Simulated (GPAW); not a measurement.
# HfS2 (P-3m1) in GPAW: a series of runs

The runs below take HfS2 through band structure, elastic constants, with PBEsol, PBEsol+D3.

Everything below comes from runs of GPAW 26.7.0. Logs are shortened: lines on timing, memory, paths and dates and some standing lists are left out, and cuts for length are marked. The log counts tension as positive stress, the text compression.

**The experiment to reproduce.**

From “Stress-Tuned Optical Transitions in Layered 1T-MX2 (M= Hf, Zr, Sn; X= S, Se) Crystals”, 2022, arxiv:2210.12074, for a bulk crystal of HfS2: band gap 1.96 eV (indirect).

The results are compared with them further down.

**1. The structure**

The structure is trigonal, space group P-3m1 (No. 164). Conventional cell: a = 3.640 Å, b = 3.640 Å, c = 6.056 Å, α = 90.00°, β = 90.00°, γ = 120.00°. Around Hf (site symmetry -3m) lie 6 S at 2.54 Å. S (site symmetry 3m) has 3 Hf at 2.54 Å as nearest neighbours.

The cell is a database's computed one.

**2. Band structure, PBEsol, spin-orbit coupling, no magnetisation**

run.py reads:

```python
import numpy as np
from ase.dft.bandgap import bandgap
from ase.io import read, write
from ase.units import GPa
from gpaw import GPAW, PW, setup_paths
from gpaw.spinorbit import soc_eigenstates

setup_paths.insert(0, '.')

atoms = read('POSCAR')

calc = GPAW(mode=PW(600),
            xc='PBEsol',
            kpts={'size': (6, 6, 3), 'gamma': True},
            occupations={'name': 'fermi-dirac', 'width': 0.05},
            nbands=24,
            convergence={'density': 1e-05, 'energy': 1e-05},
            maxiter=150,
            txt='gpaw.txt')
atoms.calc = calc
energy = atoms.get_potential_energy()
forces = atoms.get_forces()
stress = atoms.get_stress()
calc.write('gs.gpw')
write('result.traj', atoms)
print(f'Energy: {energy:.6f} eV')
print('Forces (eV/A):')
print(forces.round(4))
print('Stress (GPa):', (stress / GPa).round(3))
print('Fermi level:', round(calc.get_fermi_level(), 4), 'eV')
print(f'Gap: {bandgap(calc)[0]:.4f} eV, direct: {bandgap(calc, direct=True)[0]:.4f} eV')

path = atoms.cell.bandpath('GMKGALHA,LM,KH', npoints=100, eps=1e-4)
bs_calc = calc.fixed_density(kpts=path, symmetry='off', nbands=38,
                             convergence={'bands': 'CBM+6.0', 'eigenstates': 1e-6}, txt='bands.txt')
bs = bs_calc.band_structure()
bs.write('bs.json')
print(f'Gap on the path: {bandgap(bs_calc)[0]:.4f} eV')

soc = soc_eigenstates(bs_calc, theta=90, phi=45)
np.savetxt('soc_bands.dat', soc.eigenvalues(), fmt='%.4f')
mesh = soc_eigenstates('gs.gpw', theta=90, phi=45)
np.savetxt('soc_mesh.dat', mesh.eigenvalues(), fmt='%.4f')
print('Fermi level with spin-orbit coupling:', round(mesh.fermi_level, 4), 'eV')
```

POSCAR reads:

```
HfS2
1.0
    3.6396641800      0.0000000000      0.0000000000
   -1.8198320900      3.1520416411      0.0000000000
    0.0000000000      0.0000000000      6.0555624700
Hf S
1 2
Direct
    0.0000000000      0.0000000000      0.0000000000
    0.3333333333      0.6666666667      0.2360479500
    0.6666666667      0.3333333333      0.7639520500
```

Potentials or basis: PAW data sets generated in the run's folder for this functional, pw.

Started as:

```
$ gpaw-setup -f PBEsol Hf S
$ OMP_NUM_THREADS=1 python run.py
```

gpaw.txt:

```text
__  _  _
 | _ |_)|_||  |
 |__||  | ||/\| - 26.7.0

Input parameters:
  mode=PW(ecut=600.0),
  convergence={'density': 1e-05, 'energy': 1e-05},
  kpts=MonkhorstPack(size=(6, 6, 3), gamma=True),
  maxiter=150,
  nbands=24,
  occupations=Occupations(name='fermi-dirac', width=0.05),
  xc=XC(name='PBEsol')

Diagonalizing LCAO Hamiltonian
Converting LCAO to pw mode

            S

        S

       Hf

Atoms  # Å, Bohr magnetons
|   | symbol |         x |        y |        z |    initial magnetic moments |
|---|--------|-----------|----------|----------|-----------------------------|
| 0 |     Hf |  0.000000 | 0.000000 | 0.000000 | ( 0.0000,  0.0000,  0.0000) |
| 1 |      S | -0.000000 | 2.101361 | 1.429403 | ( 0.0000,  0.0000,  0.0000) |
| 2 |      S |  1.819832 | 1.050681 | 4.626159 | ( 0.0000,  0.0000,  0.0000) |

Unit cell  # Å
| periodic |         x |        y |        z |  lengths |     angles |
|----------|-----------|----------|----------|----------|------------|
|      yes |  3.639664 | 0.000000 | 0.000000 | 3.639664 |  90.000000 |
|      yes | -1.819832 | 3.152042 | 0.000000 | 3.639664 |  90.000000 |
|      yes |  0.000000 | 0.000000 | 6.055562 | 6.055562 | 120.000000 |

Number of symmetries: 12
Symmetry operations  # r_c * U_cc + t_c -> r_c
|    | kind |            matrix            |
|----|------|------------------------------|
|  0 |  σ   |  1, 1, 0,  0,-1, 0,  0, 0, 1 |
|  1 |  S6  |  1, 1, 0, -1, 0, 0,  0, 0,-1 |
|  2 |  E   |  1, 0, 0,  0, 1, 0,  0, 0, 1 |
|  3 |  C2  |  1, 0, 0, -1,-1, 0,  0, 0,-1 |
|  4 |  C2  |  0, 1, 0,  1, 0, 0,  0, 0,-1 |
|  5 |  C3  |  0, 1, 0, -1,-1, 0,  0, 0, 1 |
|  6 |  S6  |  0,-1, 0,  1, 1, 0,  0, 0,-1 |
|  7 |  σ   |  0,-1, 0, -1, 0, 0,  0, 0, 1 |
|  8 |  σ   | -1, 0, 0,  1, 1, 0,  0, 0, 1 |
|  9 |  i   | -1, 0, 0,  0,-1, 0,  0, 0,-1 |
| 10 |  C3  | -1,-1, 0,  1, 0, 0,  0, 0, 1 |
| 11 |  C2  | -1,-1, 0,  0, 1, 0,  0, 0,-1 |

BZ-sampling:
  Number of BZ points: 108
  Number of IBZ points: 17

  Monkhorst-Pack size: [6, 6, 3]
  Monkhorst-Pack shift: [0.08333333333333333, 0.08333333333333333, 0.0]

K-points  # in reciprocal-cell coordinates
|     |                                coordinates |     weight |
|-----|--------------------------------------------|------------|
|   0 | (  0.00000000,   0.00000000,   0.00000000) | 0.00925926 |
|   1 | (  0.00000000,   0.00000000,   0.33333333) | 0.01851852 |
|   2 | (  0.16666667,   0.00000000,  -0.33333333) | 0.05555556 |
|   3 | (  0.16666667,   0.00000000,   0.00000000) | 0.05555556 |
|   4 | (  0.16666667,   0.00000000,   0.33333333) | 0.05555556 |
|   5 | (  0.33333333,  -0.16666667,   0.00000000) | 0.05555556 |
|   6 | (  0.33333333,  -0.16666667,   0.33333333) | 0.11111111 |
|   7 | (  0.33333333,   0.00000000,  -0.33333333) | 0.05555556 |
|   8 | (  0.33333333,   0.00000000,   0.00000000) | 0.05555556 |
|   9 | (  0.33333333,   0.00000000,   0.33333333) | 0.05555556 |
| ... |                                            |            |
|  16 | (  0.50000000,   0.50000000,   0.33333333) | 0.05555556 |

Plane wave coefficients: 2331
Cutoff: 600.0 eV

Spin-components: 1 (collinear spins)
Bands:           24
Projectors:      16
Spin-degeneracy: 2
Datatype:        complex128

Parallelization:
  kpt:    1
  domain: 1
  band:   1

Density:
  Valence electrons: 24.0
  Components: 1
  Grid points: [21 21 35]
  Charge: 0.0  # |e|

Potential:
  Grid points: [21 21 35]

species:
  Hf:
    name:    Hafnium
    Z:       72.0
    valence: 12
    core:    60
    charge:  0.0  # [|e|]
    compensation charges:
      type: gauss
      rc: 0.41  # [Å]
      lmax: 2
    cutoffs:
      filter: 2.36  # [Å]
      core: 4.02  # [Å]
    projectors
    | kind |    occ | energy [eV] | rcut [Å] |
    |------|--------|-------------|----------|
    |   5s |  2.000 |     -66.855 |    1.397 |
    |   6s |  2.000 |      -5.120 |    1.397 |
    |   5p |  6.000 |     -35.615 |    1.307 |
    |   6p |  0.000 |      -1.375 |    1.307 |
    |   5d |  2.000 |      -2.724 |    1.334 |
    |    d |        |      24.487 |    1.334 |

    Using partial waves for Hf as LCAO basis

  S:
    name:    Sulfur
    Z:       16.0
    valence: 6
    core:    10
    charge:  0.0  # [|e|]
    compensation charges:
      type: gauss
      rc: 0.24  # [Å]
      lmax: 2
    cutoffs:
      filter: 1.77  # [Å]
      core: 1.66  # [Å]
    projectors
    | kind |    occ | energy [eV] | rcut [Å] |
    |------|--------|-------------|----------|
    |   3s |  2.000 |     -17.192 |    0.974 |
    |   3p |  4.000 |      -6.978 |    0.979 |
    |    s |        |      10.020 |    0.974 |
    |    p |        |      20.234 |    0.979 |
    |    d |        |       0.000 |    0.900 |

    Using partial waves for S as LCAO basis

Reference energy: -431442.773977  # eV

eigensolver:
  PPCG
  Converge bands: occupied
  niter=2

density mixing:
  MSR1-Mixer
  Pratt-step length: 0.05
  Maximum mixing coefficient: 0.75
  Old densities: 10
  SVD Regularization: 0.005
  Good broyden scale: 1.0
  Trust region scale: 1.0
  Backstep threshold: 4.0
  History deletion threshold: 6.0
  Fourier metric: weight=20.0, sigma=0.015

occupation numbers:
  Fermi-Dirac:
    width: 0.0500  # eV

poisson solver:
  ecut: 4800.0  # eV

xc functional:
  name: PBEsol with 2 nearest neighbor stencil

convergence criteria:
- Maximum integral of absolute [dens]ity change: 1e-05 electrons / valence electron
- Maximum [total energy] change in last 3 cyles: 1e-05 eV / valence electron
- Maximum integral of absolute [eigenst]ate change: 4e-08 eV^2 / valence electron
maximum number of iterations: 150

SCF iterations
|iter     | |      energy | eigst |  dens |
|---------|-|-------------|-------|-------|
|iter:   1| |  -22.333259 | -0.03 |       |
|iter:   2| |  -22.159421 | -1.91 | -1.03 |
|iter:   3| |  -21.556335 | -1.34 | -1.08 |
|iter:   4| |  -21.548079 | -2.54 | -1.60 |
|iter:   5| |  -21.541918 | -3.34 | -1.85 |
|iter:   6| |  -21.540766 | -3.82 | -2.11 |
|iter:   7| |  -21.540770 | -5.61 | -3.35 |
|iter:   8| |  -21.540772c| -6.97 | -3.78 |
|iter:   9| |  -21.540772c| -7.47c| -4.61 |
|iter:  10| |  -21.540772c| -8.24c| -5.53c|

Converged in 10 steps
Energy contributions relative to reference atoms: (reference = -431442.773977)

Energy contributions:
  Kinetic:          18.066642
  Coulomb:         -21.020410
  Zero:             -0.226199
  External:          0.000000
  Xc:              -18.360804
  Entropy:          -0.000001
  Spinorbit:         0.000000
  ----------------------------
  Free energy:     -21.540772
  Extrapolated:    -21.540772

dipole moment: (-6.619318, -11.464994, -22.026038)  # |e|*Ang

Fermi level: 5.304
Eigenvalues  # (at kpt = [0.000, 0.000, 0.000])
| band index |      eig [eV] | occ [0-2] |
|------------|---------------|-----------|
|          0 |       -57.099 |     2.000 |
|        ... |               |           |
|          4 |        -8.256 |     2.000 |
|          5 |        -6.589 |     2.000 |
|          6 |         0.150 |     2.000 |
|          7 |         1.978 |     2.000 |
|          8 |         1.978 |     2.000 |
|          9 |         4.677 |     2.000 |
[... 8 lines left out ...]
|         18 |        10.491 |     0.000 |
|         19 |        14.246 |     0.000 |
|        ... |               |           |
|         23 |        18.769 |     0.000 |

Gap: 1.180 eV
Transition (v -> c):
  (s=0, k=0, n=11, [0.00, 0.00, 0.00]) -> (s=0, k=16, n=12, [0.50, 0.50, 0.33])
Direct/indirect transitions are different
Direct gap: 1.887 eV
Transition at: (s=0, k=7, n=11, [0.33, 0.00, -0.33])

Forces  # eV/Ang
|       x |       y |        z |
|---------|---------|----------|
| 0.00000 | 0.00000 |  0.00000 |  # Hf   0
| 0.00000 | 0.00000 |  0.01234 |  # S    1
| 0.00000 | 0.00000 | -0.01234 |  # S    2

Stress tensor  # eV/Ang^3
|        x |         y |         z |
|----------|-----------|-----------|
| 0.010695 |  0.000000 |  0.000000 |
| 0.000000 |  0.010695 | -0.000000 |
| 0.000000 | -0.000000 |  0.001411 |

# Writing to gs.gpw (mode='')
```

It took 1.8 min on 1 thread of Intel Xeon Platinum 8259CL at 2.50GHz (Skylake/Cascade Lake), shared host; peak memory 0.42 GiB.

Results:

* Free energy: -21.5408 eV
* Pressure: -1.2 GPa
* Largest force: 0.012 eV/Å
* Band gap on the k mesh: 1.08 eV, indirect (least direct gap 1.82 eV)
* Band gap along the path: 1.03 eV, indirect (least direct gap 1.82 eV)

Forces on the atoms (eV/Å):
```
Hf   0.000  0.000  0.000
S    0.000  0.000  0.012
S    0.000  0.000 -0.012
```

Stress tensor (GPa, compression positive):
```
-1.71  0.00  0.00
 0.00 -1.71  0.00
 0.00  0.00 -0.23
```

Levels at the corners of the path, in eV from the valence-band top:
| point | band 21 | band 22 | band 23 | band 24 | band 25 | band 26 | band 27 | band 28 |
| --- | --- | --- | --- | --- | --- | --- | --- | --- |
| Γ | -0.06 | -0.06 | 0.00 | 0.00 | 1.82 | 1.82 | 1.87 | 1.87 |
| M | -1.83 | -1.83 | -1.25 | -1.25 | 1.18 | 1.18 | 3.75 | 3.75 |
| K | -2.07 | -2.07 | -1.64 | -1.64 | 2.44 | 2.44 | 3.48 | 3.48 |
| Γ | -0.06 | -0.06 | 0.00 | 0.00 | 1.82 | 1.82 | 1.87 | 1.87 |
| A | -0.25 | -0.25 | -0.09 | -0.09 | 1.81 | 1.81 | 1.84 | 1.84 |
| L | -1.18 | -1.18 | -0.87 | -0.87 | 1.03 | 1.03 | 3.77 | 3.77 |
| H | -1.82 | -1.82 | -1.82 | -1.82 | 2.60 | 2.60 | 3.19 | 3.19 |
| A | -0.25 | -0.25 | -0.09 | -0.09 | 1.81 | 1.81 | 1.84 | 1.84 |
| L | -1.18 | -1.18 | -0.87 | -0.87 | 1.03 | 1.03 | 3.77 | 3.77 |
| M | -1.83 | -1.83 | -1.25 | -1.25 | 1.18 | 1.18 | 3.75 | 3.75 |
| K | -2.07 | -2.07 | -1.64 | -1.64 | 2.44 | 2.44 | 3.48 | 3.48 |
| H | -1.82 | -1.82 | -1.82 | -1.82 | 2.60 | 2.60 | 3.19 | 3.19 |

Caveat: spin-orbit coupling was added after a scalar SCF, so levels and gaps hold it while energy, forces, pressure and moments don't; this program's spin-orbit splittings come out too wide for heavy elements; this functional lacks dispersion, which binds the layers, so the pressure and a relaxed spacing across them are unreliable.

**3. Elastic constants, PBEsol+D3, 23.16 Å³/atom**

run.py reads:

```python
import json
import numpy as np
import spglib
from ase.calculators.mixing import SumCalculator
from ase.constraints import FixSymmetry
from ase.filters import FrechetCellFilter
from ase.io import read, write
from ase.optimize import BFGS
from ase.stress import full_3x3_to_voigt_6_stress, voigt_6_to_full_3x3_strain, voigt_6_to_full_3x3_stress
from ase.units import GPa
from dftd3.ase import DFTD3
from gpaw import GPAW, PW, setup_paths

setup_paths.insert(0, '.')

atoms = read('POSCAR')

calc = GPAW(mode=PW(600),
            xc='PBEsol',
            kpts={'size': (8, 8, 5), 'gamma': True},
            occupations={'name': 'fermi-dirac', 'width': 0.05},
            nbands=24,
            convergence={'density': 1e-06, 'eigenstates': 1e-09},
            maxiter=150,
            txt='gpaw.txt')
atoms.calc = SumCalculator([calc, DFTD3(method='pbesol', damping='d3zero')])
atoms.set_constraint(FixSymmetry(atoms))
BFGS(FrechetCellFilter(atoms), trajectory='relax.traj', logfile='-').run(fmax=0.005, steps=40)
atoms.set_constraint()
energy = atoms.get_potential_energy()
forces = atoms.get_forces()
stress = atoms.get_stress()
calc.write('gs.gpw')
write('result.traj', atoms)
print('Cell:', atoms.cell.cellpar().round(4))
print(atoms.get_scaled_positions().round(5))

gpts = tuple(int(n) for n in calc.get_number_of_grid_points())
cell = atoms.cell[:].T
dataset = spglib.get_symmetry((atoms.cell[:], atoms.get_scaled_positions(), atoms.numbers), symprec=1e-4)
rotations = [cell @ w @ np.linalg.inv(cell) for w in dataset['rotations']]
strains, clamped, relaxed = [], [], []
for v in [0, 2, 3]:
    for e in (-0.01, 0.01):
        voigt = np.zeros(6)
        voigt[v] = e
        F = voigt_6_to_full_3x3_strain(voigt)
        a = atoms.copy()
        a.set_cell(atoms.cell[:] @ F, scale_atoms=True)
        c = GPAW(mode=PW(600),
                 xc='PBEsol',
                 kpts={'size': (8, 8, 5), 'gamma': True},
                 occupations={'name': 'fermi-dirac', 'width': 0.05},
                 nbands=24,
                 convergence={'density': 1e-06, 'eigenstates': 1e-09},
                 maxiter=150,
                 gpts=gpts,
                 txt=f'strain-{v}{e:+.3f}.txt')
        a.calc = SumCalculator([c, DFTD3(method='pbesol', damping='d3zero')])
        s0 = s1 = a.get_stress() - stress
        BFGS(a, logfile=None).run(fmax=0.003, steps=25)
        s1 = a.get_stress() - stress
        print(v, e, 'clamped', (s0 / GPa).round(3), 'relaxed', (s1 / GPa).round(3), flush=True)
        for R in rotations:  # images under the point group
            eps = R @ (F - np.eye(3)) @ R.T
            strains.append(full_3x3_to_voigt_6_stress(eps) * [1, 1, 1, 2, 2, 2])
            for s, rows in ((s0, clamped), (s1, relaxed)):
                rows.append(full_3x3_to_voigt_6_stress(R @ voigt_6_to_full_3x3_stress(s) @ R.T))

C0, C = (np.linalg.lstsq(np.array(strains), np.array(s), rcond=None)[0].T / GPa for s in (clamped, relaxed))
print('Clamped-ion Cij (GPa):')
print(C0.round(1))
print('Relaxed-ion Cij (GPa):')
print(C.round(1))
json.dump({'clamped': C0.tolist(), 'relaxed': C.tolist()}, open('elastic.json', 'w'))
```

POSCAR is that of step 2.

Potentials or basis: PAW data sets generated in the run's folder for this functional, pw.

Started as:

```
$ gpaw-setup -f PBEsol Hf S
$ OMP_NUM_THREADS=1 python run.py
```

Run time: 31 min. Hardware: 1 thread of Arm Neoverse V1, shared host; peak memory 0.7 GiB.

Results (log left out):

* Free energy: -22.1010 eV
* Relaxed volume: 20.88 Å³/atom
* Relaxed cell: a = 3.577 Å, b = 3.577 Å, c = 5.654 Å, α = 90.00°, β = 90.00°, γ = 120.00°
* Space group after relaxing (to 0.05 Å): P-3m1 (No. 164)
* Pressure after relaxing: 0.0 GPa
* Band gap on the k mesh: 0.65 eV, indirect (least direct gap 1.67 eV)
* Voigt bulk modulus: 50 GPa
* Bulk modulus (Hill): 44 GPa
* Shear modulus (Hill): 32 GPa
* Young's modulus: 78 GPa
* Poisson's ratio (from the elastic constants): 0.21
* Dispersion energy per atom: -0.186 eV

Caveat: the density grid can change from cell to cell, which puts small steps into energies and stress; spin-orbit coupling is left out, which moves the levels of the heavy elements; an odd mesh through Γ misses points on the zone boundary, where band edges often lie.

**4. Against experiment**

Step 2. Measured gap of HfS2: 1.96 eV (indirect; quoted in “Stress-Tuned Optical Transitions in Layered 1T-MX2 (M= Hf, Zr, Sn; X= S, Se) Crystals”, 2022, arxiv:2210.12074). This calculation gives 1.03 eV (-0.93 eV). The value is that of PBEsol, without temperature or zero-point motion. Semilocal functionals fall short of measured gaps as a rule. The cell is a database's relaxed one, not the measured one, which moves gaps too.
